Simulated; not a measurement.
# NbRu3 (P-6m2): further runs

The runs below take NbRu3 through single point, equation of state, with LDA.

Program: an electronic-structure code. These are calculated values, not measurements. Logs are shortened: lines on timing, memory, paths and dates and some standing lists are left out, and cuts for length are marked.

## (1) The crystal as given

It takes space group P-6m2 (No. 187, hexagonal). The conventional cell has a = 2.775 Å, b = 2.775 Å, c = 9.013 Å, α = 90.00°, β = 90.00°, γ = 120.00°. Ru (site symmetry 3m) has 9 Ru at 2.66 to 2.78 Å and 3 Nb at 2.88 Å as nearest neighbours. Ru (site symmetry -6m2) has 12 Ru at 2.66 to 2.78 Å as nearest neighbours. Nb (site symmetry -6m2) is surrounded by 6 Nb at 2.78 Å and 6 Ru at 2.88 Å.

The cell comes from a database or a generator and needn't be the stable form of this composition.

## (2) Single point, LDA, 14.13 Å³/atom (volume scaled by 0.94)

File input.yaml:

```yaml
crystal:
  lattice:
    - [2.7184106875, 0.0, 0.0]
    - [-1.3592053437, 2.3542127133, 0.0]
    - [0.0, 0.0, 8.8292711473]
  atoms:
    - { symbol: Ru, position: [0.3333333333, 0.6666666667, 0.235094] }
    - { symbol: Ru, position: [0.3333333333, 0.6666666667, 0.764906] }
    - { symbol: Ru, position: [0.0, 0.0, 0.0] }
    - { symbol: Nb, position: [0.0, 0.0, 0.5] }
hamiltonian:
  xc: lda
  pseudopotentials: { kind: paw }
kpoints:
  mp_grid: { grid: [11, 11, 3] }
scf:
  occupations: { method: fermi_dirac, width: 0.05 }
output:
  forces: true
  stress: true
  eigenvalues: true
  write_density: true
  write_potential: true
  elf: true
  volumetric_format: npy
```

Potentials or basis: built-in PAW.

On the command line:

```bash
> dft run input.yaml --threads 2 --pin off --max-ram 5632MiB --backend cpu --events-out ev --progress --plain --runs-dir out
```

What it wrote:

```text
Warning: RAYON_NUM_THREADS=2 ignored (pool sized by the plan → 2); use --threads N
Engine: dft, aarch64-unknown-linux-gnu
Pseudopotentials: kind: paw
Pseudopotential: Ru, paw, valence charge 16, recommended cutoff 420 eV (normal), Ru.paw
Pseudopotential: Nb, paw, valence charge 13, recommended cutoff 420 eV (normal), Nb.paw
Functional definition: SPW92
  exchange = slater_x
  correlation = pw_c
Crystal: 4 atoms, lattice volume = 56.505 Å³
Basis set: ecut = 420 eV, 1091 PW (Γ)
Bands: 37, of which v1, the nominal top of the filled ones, is band 31 counted from 1 (30 counted from 0)
Symmetry: 12 space group operations
Space group: P-6m2 (ITA 187), of the structure as read, at distance tolerance 3.8e-5 Å
k-points: 32 of 363 (time reversal used)
Non-local potential: Ru, projectors of the file, l = 0: 3, l = 1: 2, l = 2: 2, l = 3: 1
Non-local potential: Nb, projectors of the file, l = 0: 3, l = 1: 2, l = 2: 2, l = 3: 1
PAW form: soft (Blöchl's): semilocal exchange-correlation on the pseudo side does not see the compensation charge
PAW frozen core: Ru, regenerated for the run's functional, and the local potential with it (the file was generated under x = pbe(κ = 0.804, μ = 0.2195149727645171), c = pbe(β = 0.06672455060314922))
PAW frozen core: Nb, regenerated for the run's functional, and the local potential with it (the file was generated under x = pbe(κ = 0.804, μ = 0.2195149727645171), c = pbe(β = 0.06672455060314922))
PAW one-centre angular grid: Ru, 590 points (default); XC on 64 Gauss nodes
PAW one-centre angular grid: Nb, 590 points (default); XC on 64 Gauss nodes
Initial density: superposition of atomic densities (neutral atoms: chi_scale 0, normalization atom), corrected by the library's trained network
Initial wavefunctions: pseudopotential atomic-orbital guess
Functional: x = slater, c = lda
SCF iter   1: F=—  HF=-21717.336534 eV  |F-HF|=—  |Δ(HF+E_count)|=         —  Δρ=1.74e-2  dr2=4.34e-1  ethr=1.77e-3  ⟨swp⟩=5.6  Hψ=3980  notcnv=0
preconditioner: auto → Kerker (q_TF=auto, 2.763 Å⁻¹)  [metal: Δε(μ)=0.033 eV  Ē_g=4.877 eV  σ=0.050 eV  W_gap=0.16  n_scr=24 (ndim 8)  ℏωp=26.6 eV  f_vac=0.000  D(μ)=3.28/eV (n_scr^D=38)]
SCF iter   2: F=—  HF=-21717.316545 eV  |F-HF|=—  |Δ(HF+E_count)|=   2.00e-2  Δρ=8.53e-3  dr2=1.11e-1  ethr=7.12e-4  ⟨swp⟩=1.0  Hψ=1440  notcnv=0
SCF iter   3: F=—  HF=-21717.309414 eV  |F-HF|=—  |Δ(HF+E_count)|=   7.13e-3  Δρ=1.16e-3  dr2=1.65e-3  ethr=1.82e-4  ⟨swp⟩=1.4  Hψ=1189  notcnv=0  defer=13
SCF iter   4: F=—  HF=-21717.309232 eV  |F-HF|=—  |Δ(HF+E_count)|=   1.82e-4  Δρ=2.19e-4  dr2=6.63e-5  ethr=2.70e-6  ⟨swp⟩=2.0  Hψ=1945  notcnv=0  defer=13
SCF iter   5: F=—  HF=-21717.309225 eV  |F-HF|=—  |Δ(HF+E_count)|=   6.82e-6  Δρ=6.78e-5  dr2=9.93e-6  ethr=1.09e-7  ⟨swp⟩=2.0  Hψ=1519  notcnv=0  defer=14
SCF iter   6: F=—  HF=-21717.309224 eV  |F-HF|=—  |Δ(HF+E_count)|=   7.15e-7  Δρ=1.64e-5  dr2=1.55e-7  ethr=1.63e-8  ⟨swp⟩=1.3  Hψ=1182  notcnv=0  defer=14
SCF iter   7: F=-21717.309224 eV  HF=-21717.309224 eV  |F-HF|=6.55e-9  |Δ(HF+E_count)|=   1.37e-8  Δρ=2.78e-6  dr2=8.45e-9  ethr=1.64e-10  ⟨swp⟩=9.2  Hψ=7048  notcnv=0
SCF 1 converged in 7 iterations: F = -21717.309224 eV  dr2 = 8.45e-9
SCF converged after 7 iterations
Free energy (F): -21717.309224 eV
Harris-Foulkes:  -21717.309224 eV  (|F-HF|=6.55e-9)
Internal energy: -21717.282844 eV  (E = F + TS)
E sigma→0 (E₀):  -21717.296034 eV
Entropy (-TS):   -0.026380 eV (-6.595 meV/atom)
Fermi energy:    22.488304 eV
--- Per-component energies (eV) ---
  E_band       = -213.990066
  E_kinetic    = 1945.244943
  E_local      = -4888.901896  (includes V_loc(G=0)·N_el)
  E_nonlocal   = 1170.238211
  E_hartree    = 1639.037264
  E_xc         = -745.526227
  E_vxc        = -932.589947  (∫ρ·V_xc dr)
  E_paw        = -12989.612637  (= ΣΔE_a)
  E_vpaw       = -786.057384  (= ΣTr[D̂ρ^β])
  E_aug_tail   = -0.000692  (compensation charges beyond the density's cutoff)
  E_ewald      = -7849.902560
  E_core_change = 2.140749  (= ΣΔE_core)
  E_smearing   = -0.026380  (= −TS)
  E_closure    = -0.000000  (closes the sum)
  Σ components = -21717.309224   (vs F -21717.309224, Δ=0.00e0)
--- Forces (eV/Å), atoms counted from 1 ---
  atom   1  Ru    -0.00000000     0.00000000    -0.11671245
  atom   2  Ru    -0.00000000     0.00000000     0.11671245
  atom   3  Ru     0.00000000    -0.00000000    -0.00000000
  atom   4  Nb     0.00000000    -0.00000000    -0.00000000
  max |Σ_I F_I| component: 3.70e-17 eV/Å
--- Stress (GPa, compression-positive) ---
       -1.691387       0.000000      -0.000000
        0.000000      -1.691387       0.000000
       -0.000000       0.000000      -0.318525
  P = ⅓ Tr σ = -1.2338 GPa (-12.338 kbar)
--- Band table (eV; the first three rows and the last of 32) ---
  k-point 0: bands = ["-50.5572", "-50.1784", "-50.1557", "-31.9937", "-20.9325", "-20.2663", "-20.2095", "-20.2095", "-19.9332", "-19.8269", "-19.8269", "-19.8109", "-19.8109", "-8.1686", "-7.0148", "-7.0148", "14.7541", "16.2856", "16.6168", "17.4866", "19.6044", "19.6044", "19.8686", "19.8686", "19.9537", "20.2248", "20.4483", "20.4483", "20.8215", "21.5591", "21.5591", "22.3014", "22.3014", "23.5712", "23.5712", "23.6773", "23.6773"]
  k-point 1: bands = ["-50.5572", "-50.1785", "-50.1556", "-31.9937", "-20.9298", "-20.2753", "-20.2095", "-20.2095", "-19.9268", "-19.8270", "-19.8270", "-19.8108", "-19.8108", "-8.1688", "-7.0148", "-7.0148", "14.9821", "16.0283", "16.4103", "17.4779", "19.5945", "19.5945", "19.8732", "19.8732", "19.9883", "20.4385", "20.4392", "20.4392", "21.4405", "21.5689", "21.5689", "22.5126", "22.5126", "23.0561", "23.0561", "23.1231", "23.9718"]
  k-point 2: bands = ["-50.5477", "-50.1704", "-50.1491", "-31.9647", "-20.9129", "-20.3435", "-20.2253", "-20.1830", "-19.9682", "-19.8689", "-19.8539", "-19.8407", "-19.8225", "-8.1416", "-7.1935", "-7.0540", "15.0584", "16.5346", "16.8952", "17.7630", "19.3265", "19.3491", "19.8211", "19.8227", "20.0234", "20.1624", "20.5083", "20.6747", "20.9992", "21.2580", "21.4533", "22.2887", "22.3942", "22.4351", "23.6214", "23.7142", "23.8389"]
  k-point 31: bands = ["-50.4215", "-50.0645", "-50.0644", "-31.5703", "-20.8634", "-20.7214", "-20.7056", "-20.3685", "-20.3159", "-20.2161", "-20.1636", "-20.0851", "-20.0225", "-8.6555", "-8.2609", "-7.7784", "17.1561", "17.6685", "17.9672", "18.2347", "18.5242", "18.8157", "19.0215", "19.3059", "19.9844", "20.1986", "20.6375", "21.1616", "21.5096", "22.3212", "23.1084", "23.7267", "24.1511", "24.4688", "24.5024", "26.0726", "29.4087"]
```

Wall time 4.4 s (2 threads of Arm Neoverse V1, shared host); peak memory 0.33 GiB.

Results:

| Quantity | Value |
| --- | --- |
| Free energy | -21717.3092 eV |
| Pressure | -1.2 GPa |
| Largest force | 0.117 eV/Å |
| Band gap on the k mesh | none (metal or under the smearing width) |

Caveat: the PAW data sets come from PBE, with cores solved anew for the run's functional, which leaves a small shift of forces and pressure.

## (3) Single point, LDA, 14.43 Å³/atom (volume scaled by 0.96)

Changes to input.yaml since step 2:

```diff
@@ -2,5 +2,5 @@
   lattice:
-    - [2.7184106875, 0.0, 0.0]
-    - [-1.3592053437, 2.3542127133, 0.0]
-    - [0.0, 0.0, 8.8292711473]
+    - [2.7375550554, 0.0, 0.0]
+    - [-1.3687775277, 2.3707922223, 0.0]
+    - [0.0, 0.0, 8.8914511618]
   atoms:
@@ -21,5 +21 @@
   eigenvalues: true
-  write_density: true
-  write_potential: true
-  elf: true
-  volumetric_format: npy
```

Potentials or basis: built-in PAW.

On the command line:

```bash
> dft run input.yaml --threads 2 --pin off --max-ram 5632MiB --backend cpu --events-out ev --progress --plain --runs-dir out
```

Wall time 2.7 s (2 threads of Arm Neoverse V1, shared host); peak memory 0.32 GiB.

The run converged. Its results:

| Quantity | Value |
| --- | --- |
| Free energy | -21717.2768 eV |
| Pressure | -7.3 GPa |
| Largest force | 0.204 eV/Å |
| Band gap on the k mesh | none (metal or under the smearing width) |

Caveat: the PAW data sets come from PBE, with cores solved anew for the run's functional, which leaves a small shift of forces and pressure.

## (4) Single point, LDA, 14.73 Å³/atom (volume scaled by 0.98)

Changes to input.yaml since step 3:

```diff
@@ -2,5 +2,5 @@
   lattice:
-    - [2.7375550554, 0.0, 0.0]
-    - [-1.3687775277, 2.3707922223, 0.0]
-    - [0.0, 0.0, 8.8914511618]
+    - [2.7564353421, 0.0, 0.0]
+    - [-1.378217671, 2.3871430302, 0.0]
+    - [0.0, 0.0, 8.9527734525]
   atoms:
```

On the command line:

```bash
> dft run input.yaml --threads 2 --pin off --max-ram 5632MiB --backend cpu --events-out ev --progress --plain --runs-dir out
```

Run time: 3 s. Hardware: 2 threads of Arm Neoverse V1, shared host; peak memory 0.32 GiB.

The run converged. Its results:

| Item | Value |
| --- | --- |
| Free energy | -21717.2017 eV |
| Pressure | -12.6 GPa |
| Largest force | 0.281 eV/Å |
| Band gap on the k mesh | none (metal or under the smearing width) |

Caveat: the PAW data sets come from PBE, with cores solved anew for the run's functional, which leaves a small shift of forces and pressure.

## (5) Single point, LDA, 15.03 Å³/atom

Changes to input.yaml since step 4:

```diff
@@ -2,5 +2,5 @@
   lattice:
-    - [2.7564353421, 0.0, 0.0]
-    - [-1.378217671, 2.3871430302, 0.0]
-    - [0.0, 0.0, 8.9527734525]
+    - [2.7750604702, 0.0, 0.0]
+    - [-1.3875302351, 2.4032728643, 0.0]
+    - [0.0, 0.0, 9.013267]
   atoms:
```

On the command line:

```bash
> dft run input.yaml --threads 2 --pin off --max-ram 5632MiB --backend cpu --events-out ev --progress --plain --runs-dir out
```

It took 3.8 s on 2 threads of Arm Neoverse V1, shared host; peak memory 0.33 GiB.

It converged, with:

* Free energy: -21717.0886 eV
* Pressure: -17.4 GPa
* Largest force: 0.349 eV/Å
* Band gap on the k mesh: none (metal or under the smearing width)

Caveat: the PAW data sets come from PBE, with cores solved anew for the run's functional, which leaves a small shift of forces and pressure.

## (6) Single point, LDA, 15.33 Å³/atom (volume scaled by 1.02)

Changes to input.yaml since step 5:

```diff
@@ -2,5 +2,5 @@
   lattice:
-    - [2.7750604702, 0.0, 0.0]
-    - [-1.3875302351, 2.4032728643, 0.0]
-    - [0.0, 0.0, 9.013267]
+    - [2.7934388897, 0.0, 0.0]
+    - [-1.3967194449, 2.4191890425, 0.0]
+    - [0.0, 0.0, 9.0729592495]
   atoms:
```

Potentials or basis: built-in PAW.

On the command line:

```bash
> dft run input.yaml --threads 2 --pin off --max-ram 5632MiB --backend cpu --events-out ev --progress --plain --runs-dir out
```

Wall time 3.2 s (2 threads of Arm Neoverse V1, shared host); peak memory 0.33 GiB.

It converged, with:

| Property | Result |
| --- | --- |
| Free energy | -21716.9420 eV |
| Pressure | -21.6 GPa |
| Largest force | 0.410 eV/Å |
| Band gap on the k mesh | none (metal or under the smearing width) |

Caveat: the PAW data sets come from PBE, with cores solved anew for the run's functional, which leaves a small shift of forces and pressure.

## (7) Single point, LDA, 15.63 Å³/atom (volume scaled by 1.04)

Changes to input.yaml since step 6:

```diff
@@ -2,5 +2,5 @@
   lattice:
-    - [2.7934388897, 0.0, 0.0]
-    - [-1.3967194449, 2.4191890425, 0.0]
-    - [0.0, 0.0, 9.0729592495]
+    - [2.8115786116, 0.0, 0.0]
+    - [-1.4057893058, 2.4348985024, 0.0]
+    - [0.0, 0.0, 9.1318762202]
   atoms:
```

On the command line:

```bash
> dft run input.yaml --threads 2 --pin off --max-ram 5632MiB --backend cpu --events-out ev --progress --plain --runs-dir out
```

Wall time 3.2 s (2 threads of Arm Neoverse V1, shared host); peak memory 0.33 GiB.

Results (log left out):

```
Free energy            : -21716.7657 eV
Pressure               : -25.3 GPa
Largest force          : 0.463 eV/Å
Band gap on the k mesh : none (metal or under the smearing width)
```

Caveat: the PAW data sets come from PBE, with cores solved anew for the run's functional, which leaves a small shift of forces and pressure.

## (8) Single point, LDA, 15.93 Å³/atom (volume scaled by 1.06)

Changes to input.yaml since step 7:

```diff
@@ -2,5 +2,5 @@
   lattice:
-    - [2.8115786116, 0.0, 0.0]
-    - [-1.4057893058, 2.4348985024, 0.0]
-    - [0.0, 0.0, 9.1318762202]
+    - [2.8294872384, 0.0, 0.0]
+    - [-1.4147436192, 2.4504078282, 0.0]
+    - [0.0, 0.0, 9.1900426051]
   atoms:
@@ -21 +21,5 @@
   eigenvalues: true
+  write_density: true
+  write_potential: true
+  elf: true
+  volumetric_format: npy
```

On the command line:

```bash
> dft run input.yaml --threads 2 --pin off --max-ram 5632MiB --backend cpu --events-out ev --progress --plain --runs-dir out
```

Wall time 4.6 s (2 threads of Arm Neoverse V1, shared host); peak memory 0.34 GiB.

It converged, with:

```yaml
Free_energy: -21716.5631 eV
Pressure: -28.6 GPa
Largest_force: 0.510 eV/Å
Band_gap_on_the_k_mesh: none (metal or under the smearing width)
```

Caveat: the PAW data sets come from PBE, with cores solved anew for the run's functional, which leaves a small shift of forces and pressure.

## (9) Equation of state, LDA

Potentials or basis: built-in PAW.

No new run: the results of the series are fitted here.

What came out:

- Equilibrium volume: 14.07 Å³/atom (rough: see the caveat)
- Bulk modulus at fixed shape and positions: 308 GPa (rough)

Energy against volume, from the lowest point:
| volume (Å³/atom) | energy (meV/atom) |
| --- | --- |
| 14.126 | 0.00 |
| 14.427 | 8.10 |
| 14.727 | 26.88 |
| 15.028 | 55.15 |
| 15.328 | 91.80 |
| 15.629 | 135.89 |
| 15.930 | 186.54 |

Caveat: the minimum lies near or beyond the end of the volumes run; the cell was scaled at fixed shape and fractional positions, which overstates the stiffness of a crystal with free parameters, most of all of layers and chains.
